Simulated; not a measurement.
Space group Pm-3m (No. 221). a = 5.675 Å, b = 5.675 Å, c = 5.675 Å, α = 90.00°, β = 90.00°, γ = 90.00°
| atom | site | symmetry | x | y | z |
| --- | --- | --- | --- | --- | --- |
| Fe | 1b | m-3m | 0.5000 | 0.5000 | 0.5000 |
| Fe | 3c | 4/mm.m | 0.5000 | 0.0000 | 0.5000 |
| Fe | 3d | 4/mm.m | 0.5000 | 0.0000 | 0.0000 |
| Fe | 8g | .3m | 0.2496 | 0.2496 | 0.2496 |
| Co | 1a | m-3m | 0.0000 | 0.0000 | 0.0000 |

Equation of state of this Fe15Co structure (not necessarily the ground state), with shape and atoms relaxed at each volume where symmetry leaves them free. It has no gap at any of these volumes. All numbers below come from DFT PBE, scalar-relativistic, plane waves, PAW.

Cutoff 420 eV; k points 6×6×6 on the computed 16-atom cell (Γ-centred); Gaussian smearing, width 0.10 eV; collinear spin.

```
V (Å³/atom) E − E(largest V) (meV/atom) P (GPa)
     10.736                         5.70    13.23
     11.079                       -14.31     5.89
     11.422                       -20.27     0.00
     11.764                       -15.06    -4.96
     12.107                         0.00    -9.11
```

Q: Fit a third-order Birch–Murnaghan equation to E(V).

A: V0 = 11.42 Å³/atom, B0 = 179 GPa, B0' = 5.1.

Only parallel moments were tried here.

Cost: 5 runs of about 69 core-minutes in all, on Intel Xeon Processor @ 2.50GHz (Skylake/Cascade Lake) (shared hosts).